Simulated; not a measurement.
# Energy ranking of LaHg structures

Level of theory: DFT PBE, scalar-relativistic, plane waves, PAW. Settings: cutoff 420 eV, Γ-centred meshes spaced at most about 0.3 Å⁻¹, and about 0.25 Å⁻¹ or finer for metals (2π included), Gaussian smearing. No spin polarisation.

The zero of energy is the elements' standard structures at the same level; no fitted shifts are applied. The references include crystalline Hg.

These are static total energies at zero pressure. The comparison covers the computed candidates alone. These runs have no spin–orbit coupling, which can matter for Hg.

Invented guesses and database cells were relaxed alike, and ends that match in structure were merged. ΔE counts from the first row. Coordination counts all near atoms (those within 1.25 times the shortest distance at each site; a plus sign parts nearer from farther groups). The ends were matched against large subsets of the Crystallography Open Database and the Materials Project, so a missing match doesn't prove that a structure is unreported.

| # | reached from | type and space group | atoms | Å³/atom | coordination | ΔE (meV/atom) | gap on mesh (eV) | in databases |
| --- | --- | --- | --- | --- | --- | --- | --- | --- |
| 1 | a Materials Project cell | caesium chloride, Pm-3m (No. 221) | 2 | 30.0 | La 8+6, Hg 8+6 | 0 | 0.00 | Materials Project, matches COD |
| 2 | random cell | CuPt (L1_1), R-3m (No. 166) | 2 | 32.7 | La 6+6, Hg 6+6 | 168 | 0.00 | no match |
| 3 | YAs type (Fm-3m) | rock salt, Fm-3m (No. 225) | 2 | 34.6 | La 6, Hg 6 | 254 | 0.00 | no match |
| 4 | random cell | P6/mmm (No. 191) | 2 | 34.4 | La 8, Hg 8 | 681 | 0.00 | no match |

The lowest: Space group Pm-3m (No. 221), cubic, a = 3.915 Å. Around La lie 8 Hg at 3.39 Å and 6 La at 3.91 Å; around Hg lie 8 La at 3.39 Å and 6 Hg at 3.91 Å. Its energy over the elements is −0.51 eV/atom. It is a structure that the Crystallography Open Database (COD) lists.

```cif
data_structure
_symmetry_space_group_name_H-M 'P 1'
_symmetry_Int_Tables_number 1
_cell_length_a 3.9147
_cell_length_b 3.9147
_cell_length_c 3.9147
_cell_angle_alpha 90.000
_cell_angle_beta 90.000
_cell_angle_gamma 90.000
_cell_volume 59.99
loop_
_atom_site_label
_atom_site_type_symbol
_atom_site_fract_x
_atom_site_fract_y
_atom_site_fract_z
_atom_site_occupancy
La1 La 0.50000 0.50000 0.50000 1
Hg1 Hg 0.00000 0.00000 0.00000 1
```

The second: Space group R-3m (No. 166), trigonal, a = 3.960 Å, c = 14.432 Å. La has 6 Hg at 3.32 Å and 6 La at 3.96 Å; Hg has 6 La at 3.32 Å and 6 Hg at 3.96 Å. Counting all near atoms, the first has La 8+6, Hg 8+6 and the second has La 6+6, Hg 6+6. Cells relaxed within their symmetry can be saddle points.

Space group R-3m:H (No. 166). a = 3.960 Å, b = 3.960 Å, c = 14.432 Å, α = 90.00°, β = 90.00°, γ = 120.00°
| atom | site | symmetry | x | y | z |
| --- | --- | --- | --- | --- | --- |
| La | 3a | -3m | 0.0000 | 0.0000 | 0.0000 |
| Hg | 3b | -3m | 0.3333 | 0.6667 | 0.1667 |

Some types were kept out of the candidates beforehand, so the set may lack a known form.
